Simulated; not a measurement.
## NaLaMgWO6: a ladder of calculations

Cell of run 1: a Materials Project structure (computed, not necessarily an observed phase), atoms as given.

```cif
data_NaLaMgWO6
_symmetry_space_group_name_H-M 'P4/nmm:1'
_symmetry_Int_Tables_number 129
_cell_length_a 5.6035
_cell_length_b 5.6035
_cell_length_c 8.0198
_cell_angle_alpha 90.000
_cell_angle_beta 90.000
_cell_angle_gamma 90.000
loop_
_atom_site_label
_atom_site_type_symbol
_atom_site_symmetry_multiplicity
_atom_site_Wyckoff_symbol
_atom_site_fract_x
_atom_site_fract_y
_atom_site_fract_z
Na Na 2 b 0.0000 0.0000 0.5000
La La 2 a 0.0000 0.0000 0.0000
Mg Mg 2 c 0.0000 0.5000 0.2552
W W 2 c 0.0000 0.5000 0.7431
O9 O 8 j 0.2435 0.2565 0.7704
O11 O 2 c 0.0000 0.5000 0.9965
O13 O 2 c 0.0000 0.5000 0.5099
```

One atom of each set is listed.

All runs are DFT with the program (plane waves and PAW, scalar-relativistic unless spin–orbit coupling is named, Γ-centred meshes, Fermi–Dirac smearing where given) in this cell.

Run 1: PBE, atoms as given; 420 eV, 4×4×3 k-points, smearing 0.02 eV.
Run 2: r2SCAN, atoms as given; 500 eV, 4×4×3 k-points, smearing 0.02 eV.
Run 3: PBEsol, atoms as given; 420 eV, 4×4×3 k-points, smearing 0.02 eV.

Question: What does each run give, and what moves the gradients most?

Answer: 

```json
{"run": "1", "La V_zz (η)": "0.69 (0.00)", "W V_zz (η)": "-2.24 (0.00)", "O9 V_zz (η)": "-1.05 (0.62)", "O11 V_zz (η)": "0.73 (0.00)", "O13 V_zz (η)": "-0.96 (0.00)"}
{"run": "2", "La V_zz (η)": "0.33 (0.00)", "W V_zz (η)": "-2.13 (0.00)", "O9 V_zz (η)": "-1.14 (0.84)", "O11 V_zz (η)": "1.01 (0.00)", "O13 V_zz (η)": "-0.88 (0.00)"}
{"run": "3", "La V_zz (η)": "0.79 (0.00)", "W V_zz (η)": "-2.26 (0.00)", "O9 V_zz (η)": "-1.01 (0.50)", "O11 V_zz (η)": "0.64 (0.00)", "O13 V_zz (η)": "-1.06 (0.00)"}
```

V_zz in 10²¹ V/m²; 5 of the 7 sets of like atoms are followed. Against run 1, the gradient tensors on these sites move by at most 0.37 in run 2 (La), 0.10 in run 3 (O9).

Without spin–orbit coupling the gradients at and beside W can be off by some per cent, at some sites by more. In runs 1, 2, 3 the atoms aren't at the calculated equilibrium (largest force 0.87, 1.3, 1.1 eV/Å). The cell isn't the equilibrium one in runs 2, 3 (calculated pressure -8, -8 GPa), and the entry's cell may itself be off.

Timing: 3 timed runs behind this (inputs of 20 atoms) took 30 to 65 s of wall time each, on one thread of Arm Neoverse V2. Launch command: `dft run input.yaml --threads 1 --pin off --max-ram 2560MiB --backend cpu --events-out ev --progress --plain --runs-dir out`. The hosts were shared, so the times are rough. The program was a development build.
